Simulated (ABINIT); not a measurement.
# ScCu (Pm-3m) in ABINIT: single point with LDA-Teter

Aim: the single point of ScCu with LDA-Teter.

All numbers are computed with ABINIT 10.8.3 (patched build); they aren't measurements. Logs are shortened: lines on timing, memory, paths and dates and some standing lists are left out, and cuts for length are marked. The log counts tension as positive stress, the text compression.

## Step 1: The crystal as given

It takes space group Pm-3m (No. 221, cubic). Conventional cell: a = 3.256 Å, b = 3.256 Å, c = 3.256 Å, α = 90.00°, β = 90.00°, γ = 90.00°. Cu (site symmetry m-3m) is surrounded by 8 Sc at 2.82 Å. Around Sc (site symmetry m-3m) lie 8 Cu at 2.82 Å.

## Step 2: Single point, LDA-Teter

run.abi reads:

```
# Pseudopotentials
pp_dirpath "./"
pseudos "Cu.hgh, Sc.hgh"

# Structure
acell 3*1.0
rprim
     6.1529482618     0.0000000000     0.0000000000
     0.0000000000     6.1529482618     0.0000000000
     0.0000000000     0.0000000000     6.1529482618
ntypat 2
znucl 29 21
natom 2
typat 1 2
xred
     0.0000000000     0.0000000000     0.0000000000
     0.5000000000     0.5000000000     0.5000000000

# Plane-wave basis
ecut 18.0

# k points
kptopt 1
ngkpt 6 6 6
nshiftk 1
shiftk 0.0 0.0 0.0

# Exchange and correlation
ixc 1

# Bands and occupations
nband 6
occopt 3
tsmear 0.05 eV

# SCF cycle
nstep 100
tolvrs 1.0e-10

# Output
iomode 3
prtwf 0
prteig 0
prtebands 0
enunit 2
prtden 1
prtvha 1
prtvclmb 1
prtpot 1
prtelf 1
```

Potentials or basis: HGH LDA.

Command:

```
abinit run.abi > log 2>&1
```

run.abo:

```text
.Version 10.8.3 of ABINIT
 Symmetries : space group Pm -3 m (#221); Bravais cP (primitive cubic)
================================================================================
 Values of the parameters that define the memory need of the present run
     intxc =       0    ionmov =       0      iscf =       7    lmnmax =       6
     lnmax =       6     mgfft =      24  mpssoang =       3    mqgrid =    3001
     natom =       2  nloc_mem =       1    nspden =       1   nspinor =       1
    nsppol =       1      nsym =      48    n1xccc =       0    ntypat =       2
    occopt =       3   xclevel =       1
       mpw =         868          nfft =       13824          nkpt =          20
================================================================================
================================================================================

--------------------------------------------------------------------------------
------------- Echo of variables that govern the present computation ------------
--------------------------------------------------------------------------------
 -outvars: echo values of preprocessed input variables --------
            acell      1.0000000000E+00  1.0000000000E+00  1.0000000000E+00 Bohr
              amu      6.35460000E+01  4.49559100E+01
             ecut      1.80000000E+01 Hartree
           enunit           2
         kptrlatt        6    0    0      0    6    0      0    0    6
          kptrlen      3.69176896E+01
            natom           2
            nband           6
            ngfft          24      24      24
             nkpt          20
            nstep         100
             nsym          48
           ntypat           2
           occopt           3
        prtebands           0
           prteig           0
           prtelf           1
           prtpot           1
         prtvclmb           1
           prtvha           1
            prtwf           0
            rprim      6.1529482618E+00  0.0000000000E+00  0.0000000000E+00
                       0.0000000000E+00  6.1529482618E+00  0.0000000000E+00
                       0.0000000000E+00  0.0000000000E+00  6.1529482618E+00
          spgroup         221
           tolvrs      1.00000000E-10
           tsmear      1.83746611E-03 Hartree
            typat      1  2
           xangst      0.0000000000E+00  0.0000000000E+00  0.0000000000E+00
                       1.6279999989E+00  1.6279999989E+00  1.6279999989E+00
            xcart      0.0000000000E+00  0.0000000000E+00  0.0000000000E+00
                       3.0764741309E+00  3.0764741309E+00  3.0764741309E+00
             xred      0.0000000000E+00  0.0000000000E+00  0.0000000000E+00
                       5.0000000000E-01  5.0000000000E-01  5.0000000000E-01
            znucl       29.00000   21.00000

================================================================================

 chkinp: Checking input parameters for consistency.

================================================================================
== DATASET  1 ==================================================================

--- !DatasetInfo
iteration_state: {dtset: 1, }
dimensions: {natom: 2, nkpt: 20, mband: 6, nsppol: 1, nspinor: 1, nspden: 1, mpw: 868, }
cutoff_energies: {ecut:  18.0, pawecutdg:  -1.0, }
electrons: {nelect:   4.00000000E+00, charge:   0.00000000E+00, occopt:   3.00000000E+00, tsmear:   1.83746611E-03, }
meta: {optdriver: 0, ionmov: 0, optcell: 0, iscf: 7, paral_kgb: 0, }
...

 Exchange-correlation functional for the present dataset will be:
  LDA: new Teter (4/93) with spin-polarized option - ixc=1
  S. Goedecker, M. Teter, J. Huetter, PRB 54, 1703 (1996)

 Real(R)+Recip(G) space primitive vectors, cartesian coordinates (Bohr,Bohr^-1):
 R(1)=  6.1529483  0.0000000  0.0000000  G(1)=  0.1625237  0.0000000  0.0000000
 R(2)=  0.0000000  6.1529483  0.0000000  G(2)=  0.0000000  0.1625237  0.0000000
 R(3)=  0.0000000  0.0000000  6.1529483  G(3)=  0.0000000  0.0000000  0.1625237
 Unit cell volume ucvol=  2.3294307E+02 bohr^3
 Angles (23,13,12)=  9.00000000E+01  9.00000000E+01  9.00000000E+01 degrees

 getcut: wavevector=  0.0000  0.0000  0.0000  ngfft=  24  24  24
         ecut(hartree)=     18.000   => boxcut(ratio)=   2.04233

--- Pseudopotential description ------------------------------------------------
- pspini: atom type   1  psp file is ./Cu.hgh
    3    1    2    0      2001   0.00000      pspcod,pspxc,lmax,lloc,mmax,r2well

 pspatm : COMMENT -
  the projectors are not normalized,
  so that the KB energies are not consistent with
  definition in PRB44, 8503 (1991).
  However, this does not influence the results obtained hereafter.

- pspini: atom type   2  psp file is ./Sc.hgh
    3    1    2    0      2001   0.00000      pspcod,pspxc,lmax,lloc,mmax,r2well

 pspatm : COMMENT -
  the projectors are not normalized,
  so that the KB energies are not consistent with
  definition in PRB44, 8503 (1991).
  However, this does not influence the results obtained hereafter.

   5.08661550E+01                                ecore*ucvol(ha*bohr**3)
--------------------------------------------------------------------------------

================================================================================

--- !BeginCycle
iteration_state: {dtset: 1, }
solver: {iscf: 7, nstep: 100, nline: 4, wfoptalg: 0, }
tolerances: {tolvrs: 1.00E-10, }
...

     iter   Etot(hartree)      deltaE(h)  residm     vres2
 ETOT  1  -2.3138130363574    -2.314E+00 6.109E-02 5.229E+00
 ETOT  2  -2.3282743683141    -1.446E-02 3.307E-02 2.024E-01
 ETOT  3  -2.3283379418853    -6.357E-05 4.119E-04 5.258E-03
 ETOT  4  -2.3283395955621    -1.654E-06 3.228E-04 3.092E-04
 ETOT  5  -2.3283397311795    -1.356E-07 3.540E-05 3.007E-06
 ETOT  6  -2.3283397391226    -7.943E-09 8.076E-05 3.078E-08
 ETOT  7  -2.3283397398116    -6.889E-10 1.290E-05 5.070E-09
 ETOT  8  -2.3283397398884    -7.683E-11 2.766E-05 1.423E-10
 ETOT  9  -2.3283397398973    -8.870E-12 5.721E-06 5.675E-12

 At SCF step    9       vres2   =  5.67E-12 < tolvrs=  1.00E-10 =>converged.

 Compute ELF
--------------------------------------------------------------------------------

 Compute kinetic energy density

 Compute gradient of the electron density
 Electron Localization Function (ELF) [min:0;max:1]
)     Maximum=    7.3327E-01  at reduced coord.    0.0000    0.0000    0.5833
)     Minimum=    0.0000E+00  at reduced coord.    0.0000    0.0000    0.0000
   Integrated=    9.6787E+01

--------------------------------------------------------------------------------
 End of ELF section

 Cartesian components of stress tensor (hartree/bohr^3)
  sigma(1 1)=  1.22151832E-03  sigma(3 2)=  0.00000000E+00
  sigma(2 2)=  1.22151832E-03  sigma(3 1)=  0.00000000E+00
  sigma(3 3)=  1.22151832E-03  sigma(2 1)=  0.00000000E+00

--- !ResultsGS
iteration_state: {dtset: 1, }
comment   : Summary of ground state results
lattice_vectors:
- [  6.1529483,   0.0000000,   0.0000000, ]
- [  0.0000000,   6.1529483,   0.0000000, ]
- [  0.0000000,   0.0000000,   6.1529483, ]
lattice_lengths: [   6.15295,    6.15295,    6.15295, ]
lattice_angles: [ 90.000,  90.000,  90.000, ] # degrees, (23, 13, 12)
lattice_volume:   2.3294307E+02
convergence: {deltae: -8.870E-12, res2:  5.675E-12, residm:  5.721E-06, diffor: null, }
etotal    :  -2.32833974E+00
entropy   :   0.00000000E+00
fermie    :   4.90758978E-02
cartesian_stress_tensor: # hartree/bohr^3
- [  1.22151832E-03,   0.00000000E+00,   0.00000000E+00, ]
- [  0.00000000E+00,   1.22151832E-03,   0.00000000E+00, ]
- [  0.00000000E+00,   0.00000000E+00,   1.22151832E-03, ]
pressure_GPa:  -3.5938E+01
xred      :
- [  0.0000E+00,   0.0000E+00,   0.0000E+00, Cu]
- [  5.0000E-01,   5.0000E-01,   5.0000E-01, Sc]
cartesian_forces: # hartree/bohr
- [ -0.00000000E+00,  -0.00000000E+00,  -0.00000000E+00, ]
- [ -0.00000000E+00,  -0.00000000E+00,  -0.00000000E+00, ]
force_length_stats: {min:   0.00000000E+00, max:   0.00000000E+00, mean:   0.00000000E+00, }
...

 Integrated electronic density in atomic spheres:
 ------------------------------------------------
 Atom  Sphere_radius  Integrated_density
    1        2.00000          0.46033644
    2        2.00000          0.67343573
================================================================================

 ----iterations are completed or convergence reached----

 Mean square residual over all n,k,spin=   76.782E-09; max=  57.208E-07
 reduced coordinates (array xred) for    2 atoms
       0.000000000000      0.000000000000      0.000000000000
       0.500000000000      0.500000000000      0.500000000000
 rms dE/dt=  0.0000E+00; max dE/dt=  0.0000E+00; dE/dt below (all hartree)
    1       0.000000000000      0.000000000000      0.000000000000
    2       0.000000000000      0.000000000000      0.000000000000

 cartesian coordinates (angstrom) at end:
    1      0.00000000000000     0.00000000000000     0.00000000000000
    2      1.62799999890044     1.62799999890044     1.62799999890044

 cartesian forces (hartree/bohr) at end:
    1     -0.00000000000000    -0.00000000000000    -0.00000000000000
    2     -0.00000000000000    -0.00000000000000    -0.00000000000000
 frms,max,avg= 0.0000000E+00 0.0000000E+00   0.000E+00  0.000E+00  0.000E+00 h/b

 cartesian forces (eV/Angstrom) at end:
    1     -0.00000000000000    -0.00000000000000    -0.00000000000000
    2     -0.00000000000000    -0.00000000000000    -0.00000000000000
 frms,max,avg= 0.0000000E+00 0.0000000E+00   0.000E+00  0.000E+00  0.000E+00 e/A
 length scales=  1.000000000000  1.000000000000  1.000000000000 bohr
              =  0.529177210544  0.529177210544  0.529177210544 angstroms
 Fermi (or HOMO) energy (hartree) =   0.04908   Average Vxc (hartree)=  -0.29914
 Eigenvalues (hartree) for nkpt=  20  k points:
 kpt#   1, nband=  6, wtk=  0.00463, kpt=  0.0000  0.0000  0.0000 (reduced coord)
  -0.18938    0.06610    0.06610    0.18166    0.18166    0.18166
      occupation numbers for kpt#   1
   2.00000    0.00019    0.00019    0.00000    0.00000    0.00000
 prteigrs : prtvol=0 or 1, do not print more k-points.

 Fermi (or HOMO) energy (eV) =   1.33542   Average Vxc (eV)=  -8.13991
 Eigenvalues (   eV  ) for nkpt=  20  k points:
 kpt#   1, nband=  6, wtk=  0.00463, kpt=  0.0000  0.0000  0.0000 (reduced coord)
  -5.15325    1.79862    1.79862    4.94327    4.94327    4.94327
 prteigrs : prtvol=0 or 1, do not print more k-points.

--- !EnergyTerms
iteration_state     : {dtset: 1, }
comment             : Components of total free energy in Hartree
kinetic             :  2.31304908810510E+00
hartree             :  7.05908953812927E-03
xc                  : -9.37242471755538E-01
Ewald energy        : -2.69664144756412E+00
psp_core            :  2.18363034211866E-01
local_psp           : -8.11441076137935E-02
non_local_psp       : -1.15158351358214E+00
internal            : -2.32814032866050E+00
'-kT*entropy'       : -1.99411236757442E-04
total_energy        : -2.32833973989726E+00
total_energy_eV     : -6.33573519742113E+01
band_energy         : -1.25541325489834E-01
...

 Cartesian components of stress tensor (hartree/bohr^3)
  sigma(1 1)=  1.22151832E-03  sigma(3 2)=  0.00000000E+00
  sigma(2 2)=  1.22151832E-03  sigma(3 1)=  0.00000000E+00
  sigma(3 3)=  1.22151832E-03  sigma(2 1)=  0.00000000E+00

-Cartesian components of stress tensor (GPa)         [Pressure= -3.5938E+01 GPa]
- sigma(1 1)=  3.59383097E+01  sigma(3 2)=  0.00000000E+00
- sigma(2 2)=  3.59383097E+01  sigma(3 1)=  0.00000000E+00
- sigma(3 3)=  3.59383097E+01  sigma(2 1)=  0.00000000E+00

== END DATASET(S) ==============================================================
================================================================================

 -outvars: echo values of variables after computation  --------
            acell      1.0000000000E+00  1.0000000000E+00  1.0000000000E+00 Bohr
           etotal     -2.3283397399E+00
            fcart     -0.0000000000E+00 -0.0000000000E+00 -0.0000000000E+00
                      -0.0000000000E+00 -0.0000000000E+00 -0.0000000000E+00
            rprim      6.1529482618E+00  0.0000000000E+00  0.0000000000E+00
                       0.0000000000E+00  6.1529482618E+00  0.0000000000E+00
                       0.0000000000E+00  0.0000000000E+00  6.1529482618E+00
           strten      1.2215183188E-03  1.2215183188E-03  1.2215183188E-03
                       0.0000000000E+00  0.0000000000E+00  0.0000000000E+00
           xangst      0.0000000000E+00  0.0000000000E+00  0.0000000000E+00
                       1.6279999989E+00  1.6279999989E+00  1.6279999989E+00
             xred      0.0000000000E+00  0.0000000000E+00  0.0000000000E+00
                       5.0000000000E-01  5.0000000000E-01  5.0000000000E-01
 Calculation completed.
```

Run time: 1.9 s. Hardware: 1 thread of Arm Neoverse V2, shared host; peak memory 0.05 GiB.

Results:

- Free energy: -63.3574 eV
- Band gap on the k mesh: none (metal or under the smearing width)
- Valence electrons inside the program's atomic spheres: Cu 0.46; Sc 0.67

Levels at points of the mesh, in eV from the Fermi level:
```tsv
k point	band 1	band 2	band 3	band 4	band 5
(0.00, 0.00, 0.00)	-6.49	0.46	0.46	3.61	3.61
(0.50, 0.00, 0.00)	-3.14	-3.13	1.46	2.13	2.13
(0.50, 0.50, 0.00)	-2.46	0.42	0.49	0.49	2.46
(0.50, 0.50, 0.50)	-1.00	-1.00	-1.00	4.68	4.95
```

Caveat: the cutoff is too short for stress, so the log's stress isn't used; HGH potentials are hard and often keep d shells in the core, so these values are rough.
